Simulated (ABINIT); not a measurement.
Runs of ABINIT 10.8.3 (patched build) on TiNb. Symmetry: Cmmm, No. 65, orthorhombic system. Conventional cell: a = 3.282 Å, b = 4.636 Å, c = 4.646 Å, α = 90.00°, β = 90.00°, γ = 90.00°. Nb (site symmetry mmm) is surrounded by 4 Nb at 2.84 Å and 4 Ti at 2.84 Å. Ti (site symmetry mmm) is surrounded by 4 Ti at 2.84 Å and 4 Nb at 2.84 Å. The cell comes from a database or a generator and needn't be the stable form of this composition.

| task | level | potentials or basis | cell | k mesh | cutoff (eV) | fine-grid cutoff | cell freedom (optcell) | cutoff smearing ecutsm (Ha) | optimiser (ionmov) | force stop (Ha/bohr) | mesh quality | gap on the mesh (eV) | pressure (GPa) | relaxed volume (Å³/atom) |
| --- | --- | --- | --- | --- | --- | --- | --- | --- | --- | --- | --- | --- | --- | --- |
| single point | PBE | JTH PAW PBE v2.0 | atoms moved at random, drawn with an rms of 0.05 Å | 10 × 10 × 6 | 435 | 870.764 eV | - | - | - | - | not flagged | none | -0.8 | - |
| single point | PBE | JTH PAW PBE v2.0 | as given | 10 × 10 × 6 | 435 | 870.764 eV | - | - | - | - | not flagged | none | -0.8 | - |
| relaxation of cell and atoms | LDA | JTH PAW LDA v2.0 | relaxed | 10 × 10 × 6 | 435 | 870.764 eV | 2 | 0.5 | 2 | 0.0001 | not flagged | none | 0.0 | 16.43 |
| relaxation of cell and atoms | PBEsol | PseudoDojo NC SR PBEsol v0.4.1 standard | relaxed | 6 × 6 × 4 | 1143 | - | 2 | 0.5 | 2 | 5e-05 | coarse | none | 0.0 | (a) |

Alike in all rows: no spin polarisation; smearing fermi-dirac 0.05 eV.

Problem. Estimate the missing entries.

Solution. (a) 16.91.

Caveats: some runs use coarse meshes.

A k mesh can miss the band edges, and the runs leave out spin-orbit coupling on Nb.

A gap of «none» marks a metal or a gap under the smearing width.

Wall times with 2 atoms in the input: PBE single point (2 runs), 51 s to 1.9 min each on one thread of Arm Neoverse V1; LDA cell relaxation, 7 min on one thread of Intel Xeon 6975P-C (Granite Rapids); PBEsol cell relaxation, 18 min on one thread of Arm Neoverse V1. Launch command: `abinit run.abi > log 2>&1`. This isn't a like-for-like benchmark. The hosts were shared with other jobs.
